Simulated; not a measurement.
# KCl: the effect of functional

The system is KCl.

```
CELL_PARAMETERS angstrom
3.78731 0.00000 0.00000
0.00000 3.78731 0.00000
0.00000 0.00000 3.78731
ATOMIC_POSITIONS crystal
K 0.00000 0.00000 0.00000
Cl 0.50000 0.50000 0.50000
```

Measurements of this composition are mostly on another form, of space group No. 225.

The cell isn't the ideal one: volume scaled by 0.96.

Alike in all runs:

```yaml
Program: an electronic-structure code
Task: single point
Potentials_or_basis: all-electron LAPW, scalar-relativistic
Basis_error_allowed: 0.001 eV/atom
k_mesh: 7 × 7 × 7
Occupations: fermi-dirac, width 0.05 eV
Spin: no spin polarisation
```

```tsv
functional	cutoff	gap on the mesh (eV)	pressure (GPa)
LDA	128 eV (chosen from the basis error)	4.56	-2.6
PBEsol	129 eV (chosen from the basis error)	?	?
r2SCAN	129 eV (chosen from the basis error)	5.76	-0.3
```

What does the run with functional PBEsol give?

gap on the mesh 4.81 eV; pressure -0.8 GPa.

Caveats: an odd mesh through Γ misses points on the zone boundary, where band edges often lie.

Wall-clock times with 2 atoms in the input: PBEsol single point, 3.7 s; LDA single point, 3.8 s; r2SCAN single point, 5.8 s. They ran on one thread of Arm Neoverse V1. This isn't a like-for-like benchmark. The hosts were shared, and the program was a development build.
